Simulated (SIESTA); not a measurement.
SiO2:

```
Si O
1.0
     4.91656    0.00000    0.00000
    -2.45828    4.25786    0.00000
     0.00000    0.00000    5.43163
Si O
3 6
Cartesian
  2.3049 0.0000 3.6211
  1.3058 2.2618 0.0000
  -1.1524 1.9961 1.8105
  3.2409 0.6154 2.4561
  2.7632 2.4989 0.6455
  1.3708 1.1435 4.2666
  0.3049 1.7589 1.1650
  0.7826 3.6424 4.7861
  -1.0875 3.1144 2.9756
```

The cell comes from a database or a generator and needn't be the stable form of this composition.

```yaml
Program: SIESTA 5.4.2
Task: single point
Functional: PBE
Potentials_or_basis: PseudoDojo 0.4 standard (PBE files)
Basis: DZP (energy shift 0.003 Ry)
Grid_cutoff: 800 Ry
Energy_shift: 0.003 Ry
k_mesh: 6 × 6 × 5
Occupations: fermi-dirac, width 0.05 eV
Spin: no spin polarisation
```

On this cell: pressure 7.7 GPa; largest force 0.655 eV/Å; band gap on the k mesh 6.03 eV, indirect (least direct gap 6.34 eV).

The same run follows on a disturbed copy (atoms moved at random, drawn with an rms of 0.05 Å):

```
Si O
1.0
     4.91656    0.00000    0.00000
    -2.45828    4.25786    0.00000
     0.00000    0.00000    5.43163
Si O
3 6
Direct
  0.46275 0.00081 0.65838
  0.54026 0.53192 0.00870
  0.99486 0.46168 0.32975
  0.72974 0.14584 0.45459
  0.86388 0.58409 0.12448
  0.40572 0.25796 0.78498
  0.27477 0.41722 0.21532
  0.59150 0.86766 0.87807
  0.15500 0.74249 0.55810
```

Problem. What changes?

Solution. The energy moves by +80.4 meV/atom; pressure 9.4 GPa; largest force 7.000 eV/Å; band gap on the k mesh 5.67 eV, indirect (least direct gap 5.89 eV).

Forces on the atoms (eV/Å):
```
Si   2.583  1.445  2.813
Si  -1.175  0.863 -3.478
Si   2.014  1.140  3.204
O    1.122  0.056 -1.327
O   -1.293  1.367 -1.956
O   -1.210  2.541  1.610
O   -0.259 -0.702  1.089
O    1.526 -1.610  1.516
O   -3.308 -5.101 -3.469
```

Stress tensor (GPa, compression positive):
```
14.41  4.32  1.20
 4.32  6.42 -2.22
 1.20 -2.22  7.50
```

Caveats: an odd mesh through Γ misses points on the zone boundary, where band edges often lie; the basis of atomic orbitals isn't converged, which shifts pressures, moduli and gaps.

Two timed runs behind this (PBE single point; inputs of 9 atoms) took 1.9 min of wall time each, on one thread of Arm Neoverse V2. Launch command of the longer: `siesta < SiO2.fdf > SiO2.out 2>&1`. The hosts were shared with other jobs.
